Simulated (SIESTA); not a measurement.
CuO (Tenorite) under changes of volume

One of the cells (10.135 Å³/atom); the others are scaled copies at fixed shape and fractional positions:

```
CELL_PARAMETERS angstrom
2.34185 -1.71130 0.00000
2.34185 1.71130 0.00000
-0.85003 0.00000 5.05787
ATOMIC_POSITIONS crystal
Cu 0.50000 0.00000 0.50000
Cu 0.00000 0.50000 0.00000
O 0.41840 0.58160 0.75000
O 0.58160 0.41840 0.25000
```

- Program: SIESTA 5.4.2
- Functional: LDA
- Potentials or basis: PseudoDojo 0.4 standard (LDA files)
- Basis: DZP (energy shift 0.002 Ry)
- Grid cutoff: 800 Ry
- Energy shift: 0.002 Ry
- k mesh: 10 × 10 × 5
- Occupations: fermi-dirac, width 0.05 eV
- Spin: no spin polarisation

```csv
volume (Å³/atom),energy over the lowest point (meV/atom),pressure (GPa),largest force (eV/Å)
9.527,2.10,4.0,0.061
9.730,0.00,-0.5,0.142
9.932,3.31,-4.5,0.215
10.135,?,?,?
10.338,23.63,-11.2,0.339
10.540,39.68,-14.0,0.395
10.743,59.02,-16.5,0.446
```

Task: What does the run at 10.135 Å³/atom give?

Result: Energy over the lowest point 11.36 meV/atom; pressure -8.1 GPa; largest force 0.279 eV/Å.

Worked out: A Birch-Murnaghan fit of order 3 (a polynomial in V^(-2/3)) to the other rows has its minimum at 9.70 Å³/atom with B0 = V·E''(V) = 207 GPa and B' = 4.8 at fixed shape and positions, which overstates the stiffness. It gives 11.36 meV/atom at 10.135 Å³/atom, against the run's 11.36, and -dE/dV = -8.1 GPa, against -8.1.

Energies are extrapolated to zero smearing.

Caveats: semicore shells carry a single zeta, which can move pressures by several GPa and volumes by a few percent; the basis of atomic orbitals isn't converged, which shifts pressures, moduli and gaps; the run has no spin polarisation.

Cost: 7 timed runs behind this (LDA single point; inputs of 4 atoms) took 58 to 68 s of wall time each (median 62 s), on one thread of Arm Neoverse V1. Launch command of the longest: `siesta < CuO.fdf > CuO.out 2>&1`. The hosts were shared with other jobs, which can slow a run.
